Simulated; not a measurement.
## CuSe2: convergence with k mesh

Input of the first run (k mesh 2 × 2 × 2); the others differ in this setting and in those tied to it:

Contents of input.yaml:

```yaml
crystal:
  lattice:
    - [5.0252, 0.0, 0.0]
    - [0.0, 6.1941, 0.0]
    - [0.0, 0.0, 3.7447]
  atoms:
    - { symbol: Se, position: [0.6835, 0.1151, 0.5] }
    - { symbol: Se, position: [0.3165, 0.8849, 0.5] }
    - { symbol: Se, position: [0.1835, 0.3849, 0.0] }
    - { symbol: Se, position: [0.8165, 0.6151, 0.0] }
    - { symbol: Cu, position: [0.5, 0.5, 0.5] }
    - { symbol: Cu, position: [0.0, 0.0, 0.0] }
hamiltonian:
  xc: lda
  pseudopotentials: { kind: paw }
  hubbard: { sites: [{ species: Cu, l: d, u_eff: 2.0 }] }
kpoints:
  mp_grid: { grid: [2, 2, 2] }
scf:
  occupations: { method: fermi_dirac, width: 0.05 }
output:
  forces: true
  stress: true
  eigenvalues: true
```

Potentials or basis: built-in PAW.

Command:

```bash
$ dft run input.yaml --threads 2 --pin off --max-ram 5632MiB --backend cpu --events-out ev --progress --plain --runs-dir out
```

Hardware: 2 threads of Arm Neoverse V2, with other jobs on the host.

Problem. The values tried are 2 × 2 × 2, 2 × 2 × 3, 3 × 2 × 4, 3 × 3 × 4, 4 × 3 × 5, 5 × 4 × 6, 6 × 5 × 8, 7 × 6 × 10, 9 × 7 × 12, loosest first. From which on does the pressure stay within 0.1 GPa of the tightest run that finished?

Solution. From 3 × 3 × 4 on.

| k mesh | energy less the tightest run, at zero smearing (meV/atom) | pressure (GPa) | largest force (eV/Å) | SCF cycles | CPU time (s) | peak memory (GiB) |
| --- | --- | --- | --- | --- | --- | --- |
| 2 × 2 × 2 | 76.08 | -2.87 | 0.098 | 10 | 4.4 | 0.41 |
| 2 × 2 × 3 | 4.79 | -4.01 | 0.198 | 10 | 4.9 | 0.41 |
| 3 × 2 × 4 | -4.73 | -4.35 | 0.209 | 11 | 6.8 | 0.44 |
| 3 × 3 × 4 | 1.29 | -4.12 | 0.320 | 10 | 6.6 | 0.44 |
| 4 × 3 × 5 | 0.51 | -4.13 | 0.335 | 11 | 9.8 | 0.48 |
| 5 × 4 × 6 | 3.79 | -4.09 | 0.235 | 11 | 18 | 0.61 |
| 6 × 5 × 8 | 0.69 | -4.16 | 0.219 | 11 | 30 | 0.78 |
| 7 × 6 × 10 | 0.30 | -4.12 | 0.217 | 11 | 48 | 1 |
| 9 × 7 × 12 | 0.00 | -4.14 | 0.224 | 11 | 70 | 1.4 |

Against the tightest run, the energy stays within 1 meV/atom from 6 × 5 × 8 on. Not settled before the last step: the largest force (to 0.005 eV/Å). Meshes of other sizes hit other points, so gaps and Fermi surfaces needn't settle smoothly. The tightest run that finished is the yardstick and may itself not be fully converged.

Caveat, for the tightest run too: the run has no spin polarisation; U without spin polarisation on a metal has little footing; the PAW data sets come from PBE, with cores solved anew for the run's functional, which leaves a small shift of forces and pressure.
